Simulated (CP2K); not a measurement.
**CoH under changes of volume**

One of the cells (6.260 Å³/atom); the others are scaled copies at fixed shape and fractional positions:

```
Co H
1.0
     2.60634    0.00000    0.00000
     1.30317    2.25716    0.00000
     1.30317    0.75239    2.12807
Co H
1 1
Direct
  0.00000 0.00000 0.00000
  0.50000 0.50000 0.50000
```

The cell comes from a database or a generator and needn't be the stable form of this composition.

- Program: CP2K 2026.2
- Functional: PBE
- Potentials or basis: POTENTIAL_UZH Co GTH-PBE-q17, H GTH-PBE-q1; TZVP-MOLOPT-PBE-GTH basis
- Density cutoff: 11565 eV
- k mesh: 12 × 12 × 12
- Occupations: fermi-dirac, width 0.05 eV
- Spin: collinear spin, ferromagnetic start
- Starting moments: [2.0, 0.0] μB

| volume (Å³/atom) | energy over the lowest point (meV/atom) | pressure (GPa) | moment (μB per cell) |
| --- | --- | --- | --- |
| 5.884 | ? | ? | ? |
| 6.009 | 15.20 | 14.3 | 1.18 |
| 6.134 | 6.26 | 8.9 | 1.20 |
| 6.260 | 1.32 | 4.1 | 1.22 |
| 6.385 | 0.00 | -0.2 | 1.24 |
| 6.510 | 1.78 | -3.9 | 1.27 |
| 6.635 | 6.17 | -7.0 | 1.32 |

Q: What does the run at 5.884 Å³/atom give?

A: Energy over the lowest point 28.60 meV/atom; pressure 20.3 GPa; moment 1.16 μB per cell.

Worked out: A Birch-Murnaghan fit of order 3 (a polynomial in V^(-2/3)) to the other rows has its minimum at 6.37 Å³/atom with B0 = V·E''(V) = 203 GPa and B' = 6.2. It gives 28.85 meV/atom at 5.884 Å³/atom, against the run's 28.60, and -dE/dV = 20.8 GPa, against 20.3. A parabola through the other rows of the moment, of slope 0.0218 μB per Å³/atom there, extrapolates to 1.18 μB, against the run's 1.16.

Energies are extrapolated to zero smearing.

Caveats: the basis of atomic orbitals isn't converged, which shifts pressures, moduli and gaps.

Time and hardware: 7 timed runs behind this (PBE single point; inputs of 2 atoms) took 8.6 to 16 min of wall time each (median 9.2 min), on one thread of Arm Neoverse N1. Launch command: `OMP_NUM_THREADS=1 cp2k.psmp -i coh_eos.inp -o coh_eos.out`. The hosts were shared with other jobs.
